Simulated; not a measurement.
Runs of the program on CSO. It takes space group R3m (No. 160, trigonal). The conventional cell has a = 6.588 Å, b = 6.588 Å, c = 6.071 Å, α = 90.00°, β = 90.00°, γ = 120.00°. S (site symmetry 3m) is surrounded by 1 C at 1.56 Å. O (site symmetry 3m) is surrounded by 1 C at 1.18 Å. C (site symmetry 3m) is surrounded by 1 O at 1.18 Å. The cell comes from a database or a generator and needn't be the stable form of this composition.

```tsv
task	level	potentials or basis	spin	cell	k mesh	cutoff (eV)	smearing	other keys	gap on the mesh (eV)	pressure (GPa)	largest force (eV/Å)
projected density of states	BPBE+D4	JTH PAW	off	as given	7 × 7 × 7	1380	cold 0.1 eV	-	(a)	-1.0	0.63
single point	PBE0+D3(BJ)	SPMS NC	off	volume scaled by 1.04	4 × 4 × 4	1034	fixed	-	6.94	-4.8	3.65
phonons	BPBE	JTH PAW	off	volume scaled by 0.96	5 × 5 × 5	1380	fixed	-	5.10	-	-
single point	PBE	built-in PAW	off	as given	7 × 7 × 7	420	fermi-dirac 0.05 eV	-	(b)	(c)	0.96
electrostatic potential	r2SCAN+D3(BJ)-ATM	built-in PAW	SOC, no magnetisation	as given	7 × 7 × 7	500	methfessel-paxton 0.1 eV	hamiltonian.pseudopotentials = kind paw_fr; …	5.37	-2.0	1.59
relaxation of the atoms	PBE+D3(BJ)	PseudoDojo stringent (PBE files)	off	atoms relaxed from: atoms moved at random, drawn with an rms of 0.15 Å	7 × 7 × 7	1252	cold 0.05 eV	-	4.91	-0.5	-
single point	PBE	built-in PAW	off	atoms moved at random, drawn with an rms of 0.05 Å	7 × 7 × 7	420	fermi-dirac 0.05 eV	-	4.68	-1.3	1.34
```

Problem. Fill in the values left out.

Solution. (a) 4.96; (b) 4.92; (c) 0.1.

Caveats: odd divisions of the mesh miss points on the zone boundary, where band edges often lie, so the gap on the mesh can be too wide (some runs); the thresholds are loose for stress (some runs); the dispersion damping was fitted for another functional or another form of the correction (some runs); the potentials were made for another functional, which shifts forces and pressure (some runs); some modes are imaginary (some runs); the PAW data sets come from PBE, with cores solved anew for the run's functional, which leaves a small shift of forces and pressure (some runs); forces of over 1 eV/Å show positions far from the minimum, so gaps and moduli don't describe the material at rest (some runs).

A k mesh can miss the band edges.

Cost: 7 timed runs behind this took 4.5 to 94 s of wall time each (median 26 s), on 1 to 2 threads of AMD EPYC 9R45 (Zen 5) or Intel Xeon at 2.3 GHz. Among them: PBE single point (2 runs, 3 atoms), 4.5 to 10 s each on one thread; PBE0+D3(BJ) single point (3 atoms), 55 s on 2 threads; BPBE phonon run, 58 s on 2 threads; PBE+D3(BJ) relaxation (3 atoms), 94 s on 2 threads. Launch command of the longest: `dft run input.yaml --threads 2 --pin off --max-ram 5120MiB --backend cpu --events-out ev --progress --plain --runs-dir out`. Each time covers all that its run computed. The hosts were shared with other jobs. The program was a development build.
